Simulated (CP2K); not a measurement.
# SiNi3 (Pm-3m) in CP2K: single point with PBEsol

Aim: the single point of SiNi3 with PBEsol.

All numbers are computed with CP2K 2026.2; they aren't measurements. Logs are shortened: lines on timing, memory, paths and dates and some standing lists are left out, and cuts for length are marked.

## Step 1: Starting point

Symmetry: Pm-3m, No. 221, cubic system. Conventional cell: a = 3.542 Å, b = 3.542 Å, c = 3.542 Å, α = 90.00°, β = 90.00°, γ = 90.00°. Ni (site symmetry 4/mmm) has 8 Ni at 2.50 Å and 4 Si at 2.50 Å as nearest neighbours. Si (site symmetry m-3m) is surrounded by 12 Ni at 2.50 Å.

## Step 2: Single point, PBEsol, collinear spin, ferromagnetic start

Input file sini3_scf.inp:

```
&GLOBAL
  PROJECT sini3_scf
  RUN_TYPE ENERGY_FORCE
  PRINT_LEVEL LOW
&END GLOBAL
&FORCE_EVAL
  METHOD QS
  STRESS_TENSOR ANALYTICAL
  &DFT
    BASIS_SET_FILE_NAME BASIS_MOLOPT_UCL
    BASIS_SET_FILE_NAME BASIS_MOLOPT_UZH
    POTENTIAL_FILE_NAME GTH_POTENTIALS
    UKS T
    MULTIPLICITY 9
    &MGRID
      CUTOFF 600
      REL_CUTOFF 60
      NGRIDS 4
    &END MGRID
    &QS
      METHOD GPW
      EPS_DEFAULT 1.0E-10
    &END QS
    &KPOINTS
      SCHEME MONKHORST-PACK 8 8 8
      GAMMA_CENTERED T
      SYMMETRY T
      SYMMETRY_BACKEND SPGLIB
    &END KPOINTS
    &SCF
      SCF_GUESS ATOMIC
      EPS_SCF 1.0E-6
      MAX_SCF 150
      ADDED_MOS 23 31
      CHOLESKY OFF
      EPS_EIGVAL 1.0E-7
      &DIAGONALIZATION ON
        ALGORITHM STANDARD
      &END DIAGONALIZATION
      &MIXING ON
        METHOD PULAY_MIXING
        ALPHA 0.4
        BETA 1.5
        NBUFFER 6
      &END MIXING
      &SMEAR ON
        METHOD FERMI_DIRAC
        ELECTRONIC_TEMPERATURE [K] 580.226
      &END SMEAR
    &END SCF
    &XC
      &XC_FUNCTIONAL
        &PBE
          PARAMETRIZATION PBESOL
        &END PBE
      &END XC_FUNCTIONAL
    &END XC
    &PRINT
      &KPOINTS ON
      &END KPOINTS
      &MULLIKEN ON
      &END MULLIKEN
      &MO ON
        ENERGIES T
        OCCUPATION_NUMBERS T
        &EACH
          QS_SCF 0
        &END EACH
        ADD_LAST NUMERIC
      &END MO
      &E_DENSITY_CUBE ON
        STRIDE 2
      &END E_DENSITY_CUBE
      &V_HARTREE_CUBE ON
        STRIDE 2
      &END V_HARTREE_CUBE
      &ELF_CUBE ON
        STRIDE 2
      &END ELF_CUBE
    &END PRINT
  &END DFT
  &SUBSYS
    &CELL
      A 3.5420000000 0.0000000000 0.0000000000
      B 0.0000000000 3.5420000000 0.0000000000
      C 0.0000000000 0.0000000000 3.5420000000
      PERIODIC XYZ
    &END CELL
    &COORD
      SCALED
      Ni  0.5000000000 0.5000000000 0.0000000000
      Ni  0.5000000000 0.0000000000 0.5000000000
      Ni  0.0000000000 0.5000000000 0.5000000000
      Si  0.0000000000 0.0000000000 0.0000000000
    &END COORD
    &KIND Ni
      BASIS_SET TZVP-MOLOPT-SR-GTH-q18
      POTENTIAL GTH-PBE-q18
      MAGNETIZATION 2.5
    &END KIND
    &KIND Si
      BASIS_SET TZVP-MOLOPT-PBE-GTH-q4
      POTENTIAL GTH-PBE-q4
      POTENTIAL_FILE_NAME POTENTIAL_UZH
    &END KIND
    &PRINT
      &ATOMIC_COORDINATES ON
      &END ATOMIC_COORDINATES
      &CELL ON
      &END CELL
    &END PRINT
  &END SUBSYS
  &PRINT
    &FORCES ON
    &END FORCES
    &STRESS_TENSOR ON
    &END STRESS_TENSOR
  &END PRINT
&END FORCE_EVAL
```

Potentials or basis: GTH_POTENTIALS Ni GTH-PBE-q18; POTENTIAL_UZH Si GTH-PBE-q4; TZVP-MOLOPT-SR-GTH, TZVP-MOLOPT-PBE-GTH basis.

The run is started by

```console
OMP_NUM_THREADS=1 mpirun -n 3 cp2k.psmp -i sini3_scf.inp -o sini3_scf.out
```

sini3_scf.out:

```text

 CP2K| version string:                                       CP2K version 2026.2
 CP2K| Input file name                                             sini3_scf.inp

 GLOBAL| Force Environment number                                              1
 GLOBAL| Basis set file name                                    BASIS_MOLOPT_UCL
 GLOBAL| Potential file name                                      GTH_POTENTIALS
 GLOBAL| MM Potential file name                                     MM_POTENTIAL
 GLOBAL| Coordinate file name                                      __STD_INPUT__
 GLOBAL| Method name                                                        CP2K
 GLOBAL| Project name                                                  sini3_scf
 GLOBAL| Run type                                                   ENERGY_FORCE
 GLOBAL| FFT library                                                       FFTW3
 GLOBAL| Diagonalization library                                       ScaLAPACK
 GLOBAL| Cholesky decomposition library                                ScaLAPACK
 GLOBAL| DGEMM library                                                      BLAS
 GLOBAL| Direct generalized diagonalization requested                          F
 GLOBAL| Matrix multiplication library                                 ScaLAPACK
 GLOBAL| Global print level                                                  LOW
 GLOBAL| Total number of message passing processes                             3
 GLOBAL| Number of threads for this process                                    1
 GLOBAL| CPU model name                                                  UNKNOWN

 CELL| Volume [angstrom^3]:                                            44.437096
 CELL| Vector a [angstrom]:       3.542     0.000     0.000   |a| =     3.542000
 CELL| Vector b [angstrom]:       0.000     3.542     0.000   |b| =     3.542000
 CELL| Vector c [angstrom]:       0.000     0.000     3.542   |c| =     3.542000
 CELL| Angle (b,c), alpha [degree]:                                    90.000000
 CELL| Angle (a,c), beta  [degree]:                                    90.000000
 CELL| Angle (a,b), gamma [degree]:                                    90.000000
 CELL| Numerically orthorhombic:                                             YES
 CELL| Periodicity                                                           XYZ

 CELL_REF| Volume [angstrom^3]:                                        44.437096
 CELL_REF| Vector a [angstrom     3.542     0.000     0.000   |a| =     3.542000
 CELL_REF| Vector b [angstrom     0.000     3.542     0.000   |b| =     3.542000
 CELL_REF| Vector c [angstrom     0.000     0.000     3.542   |c| =     3.542000
 CELL_REF| Angle (b,c), alpha [degree]:                                90.000000
 CELL_REF| Angle (a,c), beta  [degree]:                                90.000000
 CELL_REF| Angle (a,b), gamma [degree]:                                90.000000
 CELL_REF| Numerically orthorhombic:                                         YES
 CELL_REF| Periodicity                                                       XYZ

[... 9 lines left out ...]

  Total number of            - Atomic kinds:                                   2
                             - Atoms:                                          4
                             - Shell sets:                                     4
                             - Shells:                                        40
                             - Primitive Cartesian functions:                 22
                             - Cartesian basis functions:                    141
                             - Spherical basis functions:                    122

  Maximum angular momentum of- Orbital basis functions:                        3
                             - Local part of the GTH pseudopotential:          2
                             - Non-local part of the GTH pseudopotential:      3

 MODULE QUICKSTEP: ATOMIC COORDINATES IN ANGSTROM

   Atom Kind Element         X             Y             Z       Z(eff)     Mass
      1    1 Ni   28      1.771000      1.771000      0.000000  18.0000  58.6934
      2    1 Ni   28      1.771000      0.000000      1.771000  18.0000  58.6934
      3    1 Ni   28      0.000000      1.771000      1.771000  18.0000  58.6934
      4    2 Si   14      0.000000      0.000000      0.000000   4.0000  28.0855

 SCF PARAMETERS         Density guess:                                    ATOMIC
                        --------------------------------------------------------
                        max_scf:                                             150
                        max_scf_history:                                       0
                        max_diis:                                              4
[... 5 lines left out ...]
                        --------------------------------------------------------
                        level_shift [a.u.]:                             0.000000
                        added MOs                                        23   31
                        --------------------------------------------------------
                        Mixing method:                              PULAY_MIXING
                                                charge density mixing in g-space
                        --------------------------------------------------------
[... 23 lines left out ...]
 BRILLOUIN|     4           0.02344       -0.37500       -0.37500        0.00000
 BRILLOUIN|     5           0.02344       -0.37500       -0.37500        0.50000
 BRILLOUIN|     6           0.04688       -0.37500       -0.25000       -0.25000
[... 27 lines left out ...]
 BRILLOUIN|    34           0.00586        0.00000        0.50000        0.50000
 BRILLOUIN|    35           0.00195        0.50000        0.50000        0.50000
 *******************************************************************************

 Extrapolation method: initial_guess

 Spin 1

 Number of electrons:                                                         33
 Number of occupied orbitals:                                                 33
 Number of molecular orbitals:                                                56

 Spin 2

 Number of electrons:                                                         25
 Number of occupied orbitals:                                                 25
 Number of molecular orbitals:                                                56

 Number of orbital functions:                                                122
 Number of independent orbital functions:                                    122

 SCF WAVEFUNCTION OPTIMIZATION

  Step     Update method      Time    Convergence         Total energy    Change
  ------------------------------------------------------------------------------
     1 NoMix/Diag. 0.40E+00    8.7     0.67486934      -513.2473462652 -5.13E+02
     2 Pulay/Diag. 0.40E+00    7.4     0.08307651      -519.2070382135 -5.96E+00
     3 Pulay/Diag. 0.40E+00    7.2     0.08186270      -509.1057879308  1.01E+01
     4 Pulay/Diag. 0.40E+00    7.2     0.07377236      -510.0852104174 -9.79E-01
     5 Pulay/Diag. 0.40E+00    7.3     0.03640235      -511.8403335782 -1.76E+00
     6 Pulay/Diag. 0.40E+00    7.3     0.02014634      -511.0969001583  7.43E-01
     7 Pulay/Diag. 0.40E+00    7.2     0.01538963      -511.0622239175  3.47E-02
     8 Pulay/Diag. 0.40E+00    7.2     0.00581977      -511.1024592408 -4.02E-02
     9 Pulay/Diag. 0.40E+00    7.2     0.00259239      -511.2299248092 -1.27E-01
    10 Pulay/Diag. 0.40E+00    7.2     0.00076064      -511.2905152380 -6.06E-02
    11 Pulay/Diag. 0.40E+00    7.3     0.00046659      -511.3022457157 -1.17E-02
    12 Pulay/Diag. 0.40E+00    7.3     0.00029032      -511.2989083074  3.34E-03
    13 Pulay/Diag. 0.40E+00    7.4     0.00014813      -511.3012978418 -2.39E-03
    14 Pulay/Diag. 0.40E+00    7.6     0.00002621      -511.3003393598  9.58E-04
    15 Pulay/Diag. 0.40E+00    7.4     0.00000672      -511.3003536436 -1.43E-05
    16 Pulay/Diag. 0.40E+00    7.5     0.00000086      -511.3003619736 -8.33E-06

  *** SCF run converged in    16 steps ***

  Electronic density on regular grids:        -57.9999999893        0.0000000107
  Core density on regular grids:               57.9999999982       -0.0000000018
  Total charge density on r-space grids:        0.0000000088
  Total charge density g-space grids:           0.0000000088

  Overlap energy of the core charge distribution:               0.00000000000001
  Self energy of the core charge distribution:               -793.67593357293754
  Core Hamiltonian energy:                                    220.96658232184006
  Hartree energy:                                             112.81733389674309
  Exchange-correlation energy:                                -51.40764945955328
  Electronic entropic energy:                                  -0.00069515862878
  Fermi energy:                                                 0.45751724422017

  Total energy:                                              -511.30036197362347
  Total energy (extrapolated to T->0):                       -511.30001439430907

 MO| ALPHA EIGENVALUES AND OCCUPATION NUMBERS FOR K POINT 1
 MO|
 MO|  Index      Eigenvalue [a.u.]        Eigenvalue [eV]             Occupation
 MO|      1              -3.421313             -93.098658               1.000000
 MO|      2              -3.421159             -93.094464               1.000000
 MO|      3              -3.421159             -93.094464               1.000000
 MO|      4              -1.832687             -49.869958               1.000000
 MO|      5              -1.832559             -49.866471               1.000000
 MO|      6              -1.832559             -49.866471               1.000000
[... 854 lines left out ...]
 MO|     55               1.712841              46.608786               0.000000
 MO|     56               1.738905              47.318024               0.000000
 MO| Sum:                                                              28.998192
 MO| E(Fermi):            0.457517 a.u.         12.449677 eV

 [... the levels of further k-points ...]

  Integrated spin density:                                         -0.0000011856
  Integrated absolute spin density:                                 0.0000023634

 The sum of alpha and beta density is written in Cube    file format to the file:

 sini3_scf-ELECTRON_DENSITY-1_0.cube

 The spin density is written in Cube    file format to the file:

 sini3_scf-SPIN_DENSITY-1_0.cube

 !-----------------------------------------------------------------------------!
                     Mulliken Population Analysis

 #  Atom  Element  Kind  Atomic population (alpha,beta) Net charge  Spin moment
       1     Ni       1         9.078414     9.078415    -0.156829    -0.000001
       2     Ni       1         9.078412     9.078413    -0.156825    -0.000001
       3     Ni       1         9.078412     9.078412    -0.156824    -0.000001
       4     Si       2         1.764761     1.764760     0.470478     0.000001
 # Total charge and spin       28.999999    29.000001     0.000000    -0.000001

 !-----------------------------------------------------------------------------!

               ----- ELF is computed on the real space grid -----

 ELF is written in Cube    file format to the file:

 sini3_scf-ELF_S1-1_0.cube

 ELF is written in Cube    file format to the file:

 sini3_scf-ELF_S2-1_0.cube

 ENERGY| Total FORCE_EVAL ( QS ) energy [hartree]           -511.300349283427806

 FORCES| Atomic forces [hartree/bohr]
 FORCES|   Atom     x               y               z               |f|
 FORCES|      1  1.60184250E-08  1.59439887E-08  5.19701983E-08   5.66718822E-08
 FORCES|      2  1.59403742E-08  5.19711935E-08  1.60133297E-08   5.66703380E-08
 FORCES|      3  5.19720527E-08  1.60178701E-08  1.59357361E-08   5.66711047E-08
 FORCES|      4 -9.19374927E-12 -1.05180026E-11 -1.22102137E-12   1.40229917E-11
 FORCES| Sum     8.39216582E-08  8.39225344E-08  8.39180431E-08
 FORCES| Total atomic force                                       1.45354995E-07

 STRESS| Analytical stress tensor [bar]
 STRESS|                        x                   y                   z
 STRESS|      x       -1.32669347816E+05   2.57559015622E-02   2.57279855448E-02
 STRESS|      y        2.57559015622E-02  -1.32669463374E+05   2.57189816946E-02
 STRESS|      z        2.57279855448E-02   2.57189816946E-02  -1.32669605466E+05
 STRESS| 1/3 Trace                                            -1.32669472218E+05
 STRESS| Determinant                                          -2.33514043630E+15

 STRESS| Eigenvectors and eigenvalues of the analytical stress tensor [bar]
 STRESS|                        1                   2                   3
 STRESS| Eigenvalues  -1.32669611669E+05  -1.32669466183E+05  -1.32669338803E+05
 STRESS|      x          -0.080685696300     -0.238350570114      0.967821690261
 STRESS|      y          -0.156702001506      0.961946114845      0.223839573931
 STRESS|      z           0.984344604870      0.133598944083      0.114965303476
```

Wall time 2.3 min (3 MPI ranks of Arm Neoverse V1, shared host).

Results:

```yaml
Free_energy: -13913.1901 eV
Pressure: -13.3 GPa
Net_moment: 0.00 μB per cell
Absolute_moment: 0.00 μB per cell
Mulliken_charges: Ni -0.16; Si +0.47 e
```

Caveat: the starting moments collapsed, and a magnetic state may lie lower; Mulliken charges move with the basis; the potentials were made for another functional, which shifts forces and pressure; the basis of atomic orbitals isn't converged, which shifts pressures, moduli and gaps.

## Step 3: For comparison

An earlier run on the cell as given: functional PBEsol; potentials or basis GTH_POTENTIALS Ni GTH-PBE-q18; POTENTIAL_UZH Si GTH-PBE-q4; TZVP-MOLOPT-SR-GTH, TZVP-MOLOPT-PBE-GTH basis; density cutoff 8163 eV; k mesh 8 × 8 × 8; occupations fermi-dirac, width 0.05 eV; collinear spin, ferromagnetic start; starting moments [1.0, 1.0, 1.0, 0.0] μB.

* Pressure: -13.3 GPa
* Net moment: 0.00 μB per cell
* Absolute moment: 0.00 μB per cell
* Mulliken charges: Ni -0.16; Si +0.47 e
* Hirshfeld charges: Ni -0.05; Si +0.15 e
